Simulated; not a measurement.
**NaBi (P4/mmm) under several functionals**

Plane-wave DFT with scalar-relativistic PAW potentials. The same structure was relaxed (cell and atoms, symmetry kept) in separate runs at each level. Whether it is the stable form of this composition wasn't checked. No spin polarisation.

Problem. How do the levels LDA, PBE, PBE+D3(BJ), PBEsol compare?

Solution.
| level | cutoff (eV) | k mesh | V (Å³/atom) | a (Å) | c (Å) |
| --- | --- | --- | --- | --- | --- |
| LDA | 420 | 12×12×10 | 26.536 | 3.326 | 4.797 |
| PBE+D3(BJ) | 420 | 12×12×10 | 27.205 | 3.362 | 4.815 |
| PBEsol | 420 | 12×12×10 | 27.711 | 3.364 | 4.897 |
| PBE | 420 | 12×12×10 | 29.040 | 3.424 | 4.955 |

The usual order of volumes, LDA < PBEsol < PBE, holds here (26.536, 27.711, 29.040 Å³/atom). As a rule LDA overbinds; PBEsol, built on the gradient expansion of slowly varying densities, lies between LDA and PBE; PBE's stronger gradient term for exchange weakens bonds. Adding D3 to PBE changes the volume by -6.3 %; the term is attractive, so it pulls cells in. In metals the pairwise form ignores screening by the conduction electrons and often pulls in too far.

Spin–orbit coupling is left out, which can shift energies with elements as heavy as these.

Wall times with 2 atoms in the input: PBEsol cell relaxation, 17 s; LDA cell relaxation, 47 s; PBE+D3(BJ) cell relaxation, 48 s; PBE cell relaxation, 48 s. They ran on one thread of Intel Xeon 6975P-C (Granite Rapids), where recorded. The times give a sense of scale, and aren't a controlled comparison. Some hosts were shared, so the times are rough. The program was a development build.
